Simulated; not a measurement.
**Y2Be2SiO7: do the settings matter for the field gradients?**

Cell: a computed structure from the Materials Project (it need not be an observed phase), taken as it stands.

Space group P-42_1m (No. 113); a = 7.3494, c = 4.8014 Å.

| site | Wyckoff | site symmetry | x | y | z |
| --- | --- | --- | --- | --- | --- |
| Y | 4e | ..m | 0.1590 | 0.3410 | 0.5075 |
| Be | 4e | ..m | 0.1367 | 0.6367 | 0.0402 |
| Si | 2a | -4.. | 0.5000 | 0.5000 | 0.0000 |
| O11 | 8f | 1 | 0.9183 | 0.1629 | 0.1988 |
| O19 | 4e | ..m | 0.6413 | 0.8587 | 0.2911 |
| O23 | 2c | 2.mm | 0.5000 | 0.0000 | 0.8186 |

One atom of each set is listed.

Reference run. All values are calculated (DFT, PBE, plane waves and PAW, scalar-relativistic, 420 eV cutoff, Γ-centred 3×3×4 k-points, Fermi–Dirac smearing 0.02 eV), not measured.

**Question.** The input is changed as follows: `basis.ecutrho_ratio`: not typed → 1; `scf.max_iter`: not typed → 80. What happens to V_zz (10²¹ V/m²) and η?

**Answer.** 

| site | V_zz reference | η reference | V_zz changed | η changed |
| --- | --- | --- | --- | --- |
| Y | -11.54 | 0.18 | -10.09 | 0.23 |
| Be | -0.44 | 0.60 | -0.54 | 0.57 |
| Si | 0.33 | 0.00 | 0.36 | 0.00 |
| O11 | 4.48 | 0.30 | 4.04 | 0.30 |
| O19 | 1.26 | 0.19 | 1.28 | 0.09 |
| O23 | -0.72 | 0.60 | -0.74 | 0.15 |

The largest change of V_zz is on Y, from -11.54 to -10.09. In per cent, |V_zz| changes by -13 on Y, -10 to +3 on O (all sites that start above 0.5). Where |V_zz| stays above 0.1, η moves most on O23, from 0.60 to 0.15. At these positions the changed run has forces up to 0.3 eV/Å, so its atoms aren't at their own equilibrium. SCF iterations: 8 and 9. New warnings: cutoff below recommended. The changed input holds a density cutoff far too low, so its numbers aren't properties of the crystal.

On the reference run: Without spin–orbit coupling (the program notes it for Y) the gradients can shift by some per cent, and by up to a factor of two, as the program warns.

Timing: of two timed runs behind this (inputs of 24 atoms), the shorter needed 29 s of wall time and the longer 30 s, on one thread of Intel Xeon Platinum 8259CL (Skylake/Cascade Lake). Launch command: `dft run input.yaml --threads 1 --pin off --max-ram 2560MiB --backend cpu --events-out ev --progress --plain --runs-dir out`. The hosts were shared, so the times are rough. The program was a development build.
